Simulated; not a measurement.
ZrO2 with Si replacing Zr — gradients around a point defect

Defect: Si replacing Zr, neutral cell, 48 atoms; a supercell of ZrO2 (baddeleyite type, P2_1/c) built from a COD entry (perhaps calculated rather than measured), with the ions relaxed around the defect (PBE).

```
Si Zr O
1.0
    -5.99646    5.20230    5.25516
     4.30094   -5.20230    5.25516
     5.99646    5.20230   -5.25516
Si Zr O
1 15 32
Direct
  0.11792 0.20911 0.14029
  0.62965 0.74173 0.15219
  0.62719 0.24336 0.66060
  0.12613 0.74559 0.65950
  0.41176 0.50346 0.62099
  0.92049 0.01122 0.64023
  0.91918 0.49395 0.13324
  0.40742 0.00839 0.13721
  0.87045 0.75360 0.84187
  0.37385 0.25783 0.83865
  0.37733 0.74996 0.34539
  0.86540 0.25363 0.33304
  0.58521 0.50069 0.36623
  0.08563 0.98823 0.35781
  0.08510 0.49109 0.86035
  0.57751 0.98879 0.86450
  0.62293 0.46386 0.61087
  0.11550 0.96203 0.60045
  0.13155 0.42712 0.13820
  0.60529 0.96154 0.10679
  0.14624 0.29150 0.36247
  0.65022 0.79721 0.39755
  0.63711 0.28947 0.90058
  0.13725 0.78678 0.90039
  0.44213 0.59065 0.44875
  0.89890 0.04702 0.39504
  0.89518 0.53553 0.90498
  0.38067 0.03746 0.89790
  0.86052 0.72433 0.60632
  0.35229 0.21342 0.58985
  0.35004 0.70715 0.09706
  0.84132 0.20551 0.09200
  0.32074 0.22646 0.19595
  0.83997 0.70709 0.18327
  0.83722 0.20657 0.69139
  0.33119 0.70391 0.68669
  0.47537 0.53849 0.87252
  0.99085 0.05540 0.89843
  0.97001 0.54087 0.37709
  0.47675 0.04056 0.37916
  0.66537 0.79389 0.82230
  0.16110 0.28938 0.80810
  0.15884 0.77660 0.29665
  0.65276 0.28818 0.30860
  0.51724 0.46044 0.11902
  0.02548 0.97247 0.11882
  0.01730 0.45676 0.61855
  0.51241 0.96172 0.62218
```

Sites (sets of like atoms) are named by element and the number of their first atom in this list.

The defect sits at fractional position (0.1179, 0.2091, 0.1403).

Method: Kohn–Sham DFT, PBE, plane waves and PAW, scalar-relativistic, 420 eV cutoff, Γ-centred 3×3×3 k-points, Fermi–Dirac smearing 0.01 eV.

Conventions: |V_zz| ≥ |V_yy| ≥ |V_xx|, η = (V_xx − V_yy)/V_zz, C_Q = eQV_zz/h.

Moments used: Q(17O) = -25.58 mb; Q(91Zr) = -176.0 mb. A dash for C_Q marks nuclei without such a moment.

The last gradient column comes from a run on the pure host: its own cell of 12 atoms at the same lattice, PBE, 5×5×5 k-points, ions relaxed with PBE. Small differences can come from the two k-meshes. Its pressure is 5 GPa.

Q: List the sites by distance from the defect with their parameters.

A: The run is not spin-polarised.

| site | atoms alike | distance (Å) | to the next image (Å) | V_zz (10²¹ V/m²) | η | C_Q (MHz) | V_zz (η) in the pure host |
| --- | --- | --- | --- | --- | --- | --- | --- |
| Si | 1 | 0.00 | 8.55 | 2.10 | 0.51 | – | Zr 5.39 (0.13) |
| O33 | 1 | 1.72 | 7.81 | 7.35 | 0.46 | -4.55 | 1.02 (0.80) |
| O38 | 1 | 1.77 | 7.13 | 6.31 | 0.25 | -3.90 | 1.02 (0.80) |
| O46 | 1 | 1.84 | 6.92 | 3.68 | 0.37 | -2.27 | 1.02 (0.80) |
| O19 | 1 | 1.84 | 6.72 | 7.49 | 0.05 | -4.63 | 1.09 (0.74) |
| O21 | 1 | 1.85 | 7.78 | 5.95 | 0.34 | -3.68 | 1.09 (0.74) |
| O32 | 1 | 2.47 | 7.09 | 1.74 | 0.29 | -1.08 | 1.09 (0.74) |
| O25 | 1 | 2.91 | 5.73 | -3.69 | 0.27 | 2.29 | 1.09 (0.74) |
| Zr9 | 1 | 3.14 | 6.03 | 6.77 | 0.76 | -28.8 | 5.39 (0.13) |
| Zr8 | 1 | 3.68 | 6.43 | -9.31 | 0.39 | 39.6 | 5.39 (0.13) |
| Zr15 | 1 | 4.17 | 5.61 | 12.58 | 0.19 | -53.5 | 5.39 (0.13) |
| Zr3 | 1 | 5.18 | 5.23 | 6.51 | 0.48 | -27.7 | 5.39 (0.13) |
| O37 | 1 | 5.40 | 5.67 | 1.31 | 0.46 | -0.810 | 1.02 (0.80) |

The nearest sites are listed, then the nearest (where missing) and the farthest of each element, and those where the tensor moves most: 13 of 48 sites, with |V_zz| up to 10.34 on the others.

Against the pure host, among the host's own atoms, the gradient tensor moves most on Zr15 at 4.17 Å, by 9.70 along its most changed direction (V_zz from 5.39 to 12.58); on O37, the farthest listed (5.40 Å), it moves by 0.87. On O38, O46, O19, O21, O25 and Zr8 the largest value lies along another axis than in the host, so the two V_zz can't be compared directly.

The impurity has 5 O at 1.72–1.85 Å.

The defect repeats with the cell of 48 atoms, so it feels its images. Zr3 and O37 lie about as near to a second image as to the first, so V_zz and η there (zeros too) aren't those beside a lone defect. Without spin–orbit coupling (the program notes it for Zr) the gradients can shift by some per cent, and by up to a factor of two, as the program warns.

The relaxation (10 steps) took 8.9 min of wall time (35 min of CPU time) and 3.9 GiB at its peak, on 4 threads of Arm Neoverse V2 (aarch64; 8 cores open to the job, memory cap 8.0 GiB, no GPU), a shared host with a load of 1.1 a core.
